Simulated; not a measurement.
CdSe: equation of state with LDA

Crystal: CdSe.

```xyz
2
Lattice="0.0000 2.8740 2.8740 2.8740 0.0000 2.8740 2.8740 2.8740 0.0000" Properties=species:S:1:pos:R:3 pbc="T T T"
Cd    0.0000    0.0000    0.0000
Se    2.8740    2.8740    2.8740
```

Measurements of this composition are mostly on another form, of space group No. 186.

- Program: an electronic-structure code
- Task: equation of state
- Functional: LDA
- Potentials or basis: built-in PAW
- Cutoff: 420 eV
- Density cutoff: 1680 eV
- k mesh: 8 × 8 × 8
- Occupations: fermi-dirac, width 0.05 eV
- Spin: no spin polarisation

| Property | Result |
| --- | --- |
| Equilibrium volume | 21.55 Å³/atom (rough: see the caveat) |
| Bulk modulus | 78 GPa (rough) |

Energy against volume, from the lowest point:
```csv
volume (Å³/atom),energy (meV/atom)
22.314,0.00
22.788,9.45
23.263,22.55
23.738,38.88
24.213,58.06
24.687,79.72
25.162,103.55
```

All runs of the series together: 4.5 s on 2 threads of Intel(R) Xeon(R) Platinum 8488C (Sapphire Rapids), with other jobs on the host.

Caveat: the minimum lies near or beyond the end of the volumes run.
